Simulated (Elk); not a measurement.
## CsI under changes of volume

One of the cells (47.619 Å³/atom); the others are scaled copies at fixed shape and fractional positions:

```
Cs I
1.0
     4.56670    0.00000    0.00000
     0.00000    4.56670    0.00000
     0.00000    0.00000    4.56670
Cs I
1 1
Direct
  0.00000 0.00000 0.00000
  0.50000 0.50000 0.50000
```

```yaml
Program: Elk 11.2.3 (patched build)
Functional: PBEsol
Potentials_or_basis: APW+lo converged
rgkmax: 10
k_mesh: 6 × 6 × 6
Occupations: fermi-dirac, width 0.05 eV
Spin: no spin polarisation
```

```tsv
volume (Å³/atom)	energy over the lowest point (meV/atom)	gap on the mesh (eV)
44.762	0.97	3.92
45.714	0.00	3.85
46.666	0.66	3.78
47.619	?	?
48.571	5.99	3.65
49.523	10.34	3.60
50.476	15.64	3.54
```

**Question.** What does the run at 47.619 Å³/atom give?

**Answer.** Energy over the lowest point 2.70 meV/atom; gap on the mesh 3.72 eV.

Worked out: A Birch-Murnaghan fit of order 3 (a polynomial in V^(-2/3)) to the other rows has its minimum at 45.79 Å³/atom with B0 = V·E''(V) = 12.9 GPa and B' = 5.4. It gives 2.71 meV/atom at 47.619 Å³/atom, against the run's 2.70. A straight line through the other rows of the gap, of slope -3.16 eV per unit of ln V, gives 3.72 eV, against the run's 3.72.

Energies are extrapolated to zero smearing.

Caveats: spin-orbit coupling is left out, which moves the levels of the heavy elements; some core charge leaks from the spheres.

A mesh can miss the band edges.

Cost: 7 timed runs behind this (PBEsol equation of state; inputs of 2 atoms) took 12 to 16 s of wall time each (median 15 s), on 4 threads of AMD EPYC 9R45 (Zen 5). Launch command: `OMP_NUM_THREADS=4 elk`. The hosts were shared with other jobs.
